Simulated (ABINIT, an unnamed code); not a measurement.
This is a calculation of BiTeBr for ABINIT 10.8.3 (patched build). The cell is a database's computed one, not the measured one.

File run.abi:

```
pp_dirpath "./"
pseudos "Bi.upf, Te.upf, Br.upf"

acell 4.3096251506 4.3096251506 6.80777322 Angstrom
rprim
     1.0000000000     0.0000000000     0.0000000000
    -0.5000000000     0.8660254038     0.0000000000
     0.0000000000     0.0000000000     1.0000000000
ntypat 3
znucl 83 52 35
natom 3
typat 1 2 3
xred
     0.0000000000     0.0000000000     0.0061479500
     0.3333333333     0.6666666667     0.2609319900
     0.6666666667     0.3333333333     0.7329200600

ecut 40.0

kptopt 1
ngkpt 7 7 4
nshiftk 1
shiftk 0.0 0.0 0.0

ixc -116133

nband 23
occopt 3
tsmear 0.05 eV

nstep 100
tolvrs 1.0e-10

iomode 3
prtwf 0
prteig 0
prtebands 0
prtden 1
prtvha 1
prtvclmb 1
prtpot 1
prtelf 1
```

Potentials or basis: PseudoDojo NC SR PBEsol v0.4.1 standard.

The run is started by

```sh
$ mpirun --bind-to none -np 4 abinit run.abi > log 2>&1
```

**Question.** Set up the same calculation for the unnamed code. Potentials or basis there: all-electron LAPW, scalar-relativistic.

**Answer.** As run (cutoffs and basis follow the program's own potentials, and thresholds, step limits or extra output files can differ):

Contents of input.yaml:

```yaml
crystal:
  lattice:
    - [4.3096251506, 0.0, 0.0]
    - [-2.1548125753, 3.7322448612, 0.0]
    - [0.0, 0.0, 6.80777322]
  atoms:
    - { symbol: Bi, position: [0.0, 0.0, 0.00614795] }
    - { symbol: Te, position: [0.3333333333, 0.6666666667, 0.26093199] }
    - { symbol: Br, position: [0.6666666667, 0.3333333333, 0.73292006] }
kpoints:
  mp_grid: { grid: [7, 7, 4] }
scf:
  occupations: { method: fermi_dirac, width: 0.05 }
hamiltonian:
  xc: pbesol
  pseudopotentials: { kind: all_electron, lapw: { basis_error: 0.001 } }
output:
  forces: true
  stress: true
  eigenvalues: true
  populations: true
```

Potentials or basis: all-electron LAPW, scalar-relativistic.

Run with:

```console
$ dft run input.yaml --threads 2 --pin off --max-ram 8192MiB --backend cpu --events-out ev --progress --plain --runs-dir out
```

Both were run:

|  | ABINIT | unnamed code |
| --- | --- | --- |
| Pressure | -1.0 GPa | -1.1 GPa |
| Largest force | 0.111 eV/Å | 0.111 eV/Å |

Where the unnamed code's input types no cutoff or centring, it takes its own default and a Γ-centred mesh.

Pressure is positive in compression.

Wall time with 3 atoms in the input: PBEsol single point in the unnamed code, 32 s on 2 threads of Arm Neoverse V2. Time covers all that its run computed. The hosts were shared, so the times are rough. The unnamed code was a development build.
